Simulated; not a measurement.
# SnH8N2Cl6: the band gap up the ladder of functionals

The task here is to estimate one member of a computed series from the others.

The runs shown are made with an electronic-structure code. PAW datasets, plane waves. The values are computed, spin-unpolarised, and not measurements.

## Starting point

The cell was relaxed beforehand with r2SCAN+rVV10.

The symmetry is Fm-3m (No. 225, cubic); conventional cell a = 9.921 Å, 14.36 Å³ an atom. Near Sn stand 6 Cl at 2.44 Å; near H stand 1 N at 1.03 Å; near N stand 4 H at 1.03 Å; near Cl stand 1 Sn at 2.44 Å and 4 H at 2.74 Å.

As a file:

```cif
data_structure
_symmetry_space_group_name_H-M 'Fm-3m'
_symmetry_Int_Tables_number 225
_cell_length_a 9.9213
_cell_length_b 9.9213
_cell_length_c 9.9213
_cell_angle_alpha 90.000
_cell_angle_beta 90.000
_cell_angle_gamma 90.000
_cell_volume 976.57
loop_
_atom_site_label
_atom_site_type_symbol
_atom_site_symmetry_multiplicity
_atom_site_Wyckoff_symbol
_atom_site_fract_x
_atom_site_fract_y
_atom_site_fract_z
_atom_site_occupancy
Sn1 Sn 4 a 0.00000 0.00000 0.00000 1
H1 H 32 f 0.19033 0.80967 0.69033 1
N1 N 8 c 0.25000 0.75000 0.75000 1
Cl1 Cl 24 e 0.50000 0.74621 0.00000 1
```

Set-up of the first run:

The input, input.yaml:

```yaml
crystal:
  lattice:
    - [0.0, 4.9606367181, 4.9606367181]
    - [4.9606367181, 0.0, 4.9606367181]
    - [4.9606367181, 4.9606367181, 0.0]
  atoms:
    - { symbol: Sn, position: [0.0, 0.0, 0.0] }
    - { symbol: H, position: [0.3096712756, 0.0709861733, 0.3096712756] }
    - { symbol: H, position: [0.6903287244, 0.6903287244, 0.9290138267] }
    - { symbol: H, position: [0.6903287244, 0.6903287244, 0.6903287244] }
    - { symbol: H, position: [0.9290138267, 0.6903287244, 0.6903287244] }
    - { symbol: H, position: [0.3096712756, 0.3096712756, 0.3096712756] }
    - { symbol: H, position: [0.0709861733, 0.3096712756, 0.3096712756] }
    - { symbol: H, position: [0.3096712756, 0.3096712756, 0.0709861733] }
    - { symbol: H, position: [0.6903287244, 0.9290138267, 0.6903287244] }
    - { symbol: "N", position: [0.25, 0.25, 0.25] }
    - { symbol: "N", position: [0.75, 0.75, 0.75] }
    - { symbol: Cl, position: [0.2462070433, 0.7537929567, 0.2462070433] }
    - { symbol: Cl, position: [0.7537929567, 0.7537929567, 0.2462070433] }
    - { symbol: Cl, position: [0.2462070433, 0.2462070433, 0.7537929567] }
    - { symbol: Cl, position: [0.2462070433, 0.7537929567, 0.7537929567] }
    - { symbol: Cl, position: [0.7537929567, 0.2462070433, 0.2462070433] }
    - { symbol: Cl, position: [0.7537929567, 0.2462070433, 0.7537929567] }
kpoints:
  mp_grid: { grid: [4, 4, 4] }
  band_path:
    path:
      - [[0.0, 0.0, 0.0], [0.5, -6.692595223287e-35, 0.5], [0.625, 0.25, 0.625]]
      - [[0.375, 0.375, 0.75], [0.0, 0.0, 0.0], [0.5, 0.5, 0.5], [0.5, 0.25, 0.75], [0.5, -6.692595223287e-35, 0.5]]
    npoints: 10
hamiltonian:
  xc: pbe
scf:
  occupations: { method: fermi_dirac, width: 0.02 }
  n_extra_bands: 8
output:
  forces: true
  stress: true
  eigenvalues: true
  write_density: true
  write_potential: true
  elf: true
  volumetric_format: npy
```

Steps of the session up to this table: Band structure with PBE; r2SCAN at the same geometry; HSE06 at the same geometry; PBE+SOC at the same geometry; Single point with PBE0.

One of the session's tables, all rows but one given; the rest of the session is left out.

```
  level  gap (eV)
    PBE      2.34
 r2SCAN      2.81
  HSE06      3.64
PBE+SOC         ?
   PBE0      4.37
```

Estimate the missing values for PBE+SOC.

The run gave: gap (eV): 2.32. In the column «gap (eV)» it is the lowest.

PBE reaches 64 % of the HSE06 value, and r2SCAN 77 %. PBE0 lies 0.73 eV above HSE06, which differs from it by screening the long-range exchange.

Limits of these values: Warnings in the runs' records: stress scf threshold loose, stress exchange threshold loose.

Time and hardware: 5 timed runs behind this (inputs of 17 atoms) needed 2 to 66 s of wall time each (median 4.7 s), on one NVIDIA H100 GPU, with 4 threads of AMD EPYC 7R13 (Zen 3). Of these: PBE band structure, 2 s; r2SCAN single point, 2.4 s; HSE06 single point, 38 s; PBE0 single point, 66 s. This isn't a like-for-like benchmark. The hosts were shared with other jobs. The program was a development build.
